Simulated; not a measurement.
**One geometry of NbAs2, one setting changed: functional**

Method: plane-wave DFT with PAW. The atoms stay where they are, in a cell that isn't relaxed at these levels; pressure is positive in compression.

```
CELL_PARAMETERS angstrom
4.68400 -1.69800 0.00000
4.68400 1.69800 0.00000
-3.83093 0.00000 6.79326
ATOMIC_POSITIONS crystal
Nb 0.15740 0.15740 0.19650
Nb 0.84260 0.84260 0.80350
As 0.40590 0.40590 0.10840
As 0.59410 0.59410 0.89160
As 0.86000 0.86000 0.47200
As 0.14000 0.14000 0.52800
```

```json
{"occupation rule": "Gaussian smearing, 0.1 eV", "spin treatment": "unpolarised"}
```

```
functional mesh cutoff (eV) gap on mesh (eV) P (GPa) largest force (eV/Å)
       PBE  12×12×6          420             metal      2.7                 0.135
    PBEsol  12×12×6          420             metal     -2.4                 0.201
```

(1) What do the runs give for LDA, r2SCAN?

Answers

(1) They give:

| functional | mesh | cutoff (eV) | gap on mesh (eV) | P (GPa) | largest force (eV/Å) |
| --- | --- | --- | --- | --- | --- |
| LDA | 12×12×6 | 420 | metal | -5.0 | 0.234 |
| r2SCAN | 12×12×6 | 500 | metal | 1.3 | 0.171 |

Wall-clock times with 6 atoms in the input: PBEsol single point, 23 s; LDA single point, 24 s; PBE single point, 34 s; r2SCAN single point, 51 s. They ran on one thread of AMD EPYC 9R45 (Zen 5). Each time covers all that its run computed. The hosts were shared, so the times are rough. The program was a development build.
